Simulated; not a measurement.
YSb: what relativity and spin–orbit coupling change

```
Y Sb
1.0
     0.00000    3.09500    3.09500
     3.09500    0.00000    3.09500
     3.09500    3.09500    0.00000
Y Sb
1 1
Direct
  0.50000 0.50000 0.50000
  0.00000 0.00000 0.00000
```

Atom numbers follow the list: Y1, Sb2.

The conventional cell has a = 6.190 Å, b = 6.190 Å, c = 6.190 Å, α = 90.00°, β = 90.00°, γ = 90.00°. Y (atom 1) has 6 Sb at 3.10 Å as nearest neighbours. Sb (atom 2) is surrounded by 6 Y at 3.10 Å.

The cell is COD entry 1537612, as deposited and not checked against the literature; nothing was relaxed. It differs from other determinations.

One fixed cell is solved with PBE by PAW with the default files under different relativistic treatments. Pressure is positive in compression.

The runs use a Γ-centred 11×11×11 k mesh, Fermi–Dirac smearing of 0.03 eV, cutoff 420 eV, no spin polarisation.

```json
{"setting": "scalar-relativistic", "P (GPa)": "0.40", "lowest level at Γ above −25 eV, from the valence-band top or, without a gap, the Fermi level (eV)": "-22.93"}
{"setting": "with spin–orbit coupling", "P (GPa)": "0.37", "lowest level at Γ above −25 eV, from the valence-band top or, without a gap, the Fermi level (eV)": "-23.92"}
```

Run times: of two timed runs behind this (inputs of 2 atoms), the shorter took 13 s of wall time and the longer 46 s, on one thread of Arm Neoverse V1 or Arm Neoverse V2. Launch command: `dft run input.yaml --threads 1 --pin off --max-ram 2048MiB --backend cpu --events-out ev --progress --plain --runs-dir out`. The hosts were shared, so the times are rough. The program was a development build.
